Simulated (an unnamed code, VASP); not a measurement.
# LaH3: VASP beside the unnamed code

Contents of INCAR:

```
PREC = Accurate
ENCUT = 520
EDIFF = 1E-7
ISMEAR = -1
SIGMA = 0.05
LREAL = False
LASPH = True
NELM = 100
ALGO = Normal
ISIF = 2
LWAVE = False
LCHARG = False
GGA = PE
NBANDS = 15
```

The input KPOINTS:

```
Automatic mesh
0
Gamma
  8 8 8
```

Contents of POSCAR:

```
LaH3
1.0
    0.0000000000      2.8411301766      2.8411301766
    2.8411301766      0.0000000000      2.8411301766
    2.8411301766      2.8411301766      0.0000000000
La H
1 3
Direct
    0.0000000000      0.0000000000      0.0000000000
    0.2500000000      0.2500000000      0.2500000000
    0.7500000000      0.7500000000      0.7500000000
    0.5000000000      0.5000000000      0.5000000000
```

File input.yaml:

```yaml
crystal:
  lattice:
    - [0.0, 2.8411301766, 2.8411301766]
    - [2.8411301766, 0.0, 2.8411301766]
    - [2.8411301766, 2.8411301766, 0.0]
  atoms:
    - { symbol: La, position: [0.0, 0.0, 0.0] }
    - { symbol: H, position: [0.25, 0.25, 0.25] }
    - { symbol: H, position: [0.75, 0.75, 0.75] }
    - { symbol: H, position: [0.5, 0.5, 0.5] }
hamiltonian:
  xc: pbe
  pseudopotentials: { kind: paw }
kpoints:
  mp_grid: { grid: [8, 8, 8] }
scf:
  occupations: { method: fermi_dirac, width: 0.05 }
output:
  forces: true
  stress: true
  eigenvalues: true
```

Change from the starting cell: volume scaled by 1.06.

Alike in both runs: task single point; functional PBE; k mesh 8 × 8 × 8; occupations fermi-dirac, width 0.05 eV; no spin polarisation.

|  | VASP | unnamed code |
| --- | --- | --- |
| version | VASP 6.6.1 | unnamed code |
| potentials or method | VASP PAW PBE potentials, release 64 (La, H) | unnamed-code PAW |
| plane-wave cutoff (eV) | 520 | 420 |
| valence electrons in the cell | 14 | 14 |

|  | VASP | unnamed code | unnamed code less VASP |
| --- | --- | --- | --- |
| gap on the k mesh at the Fermi level (eV) | none | none | - |
| pressure (GPa) | -4.5 | -4.2 | +0.22 |

A gap of «none» marks a metal or a gap that the smearing closes. The functional is the same, so the differences come from potentials, cutoffs and numerics.

Spin-orbit coupling is left out, which matters for the levels of La.

Run times:

|  | VASP | unnamed code |
| --- | --- | --- |
| wall time | not given | 0.76 s |
| run on | 1 core | 2 threads |
| processor | AMD EPYC 7R43 (Zen 3) | Arm Neoverse V1 |
| launch command | `mpirun -np 1 vasp_std > vasp.out` | `dft run input.yaml --threads 2 --pin off --max-ram 5120MiB --backend cpu --events-out ev --progress --plain --runs-dir out` |

Each run was timed once on a host shared with other jobs, which can slow it. A time includes anything else that the run computed. The unnamed code was a development build. These times show the scale of the cost.
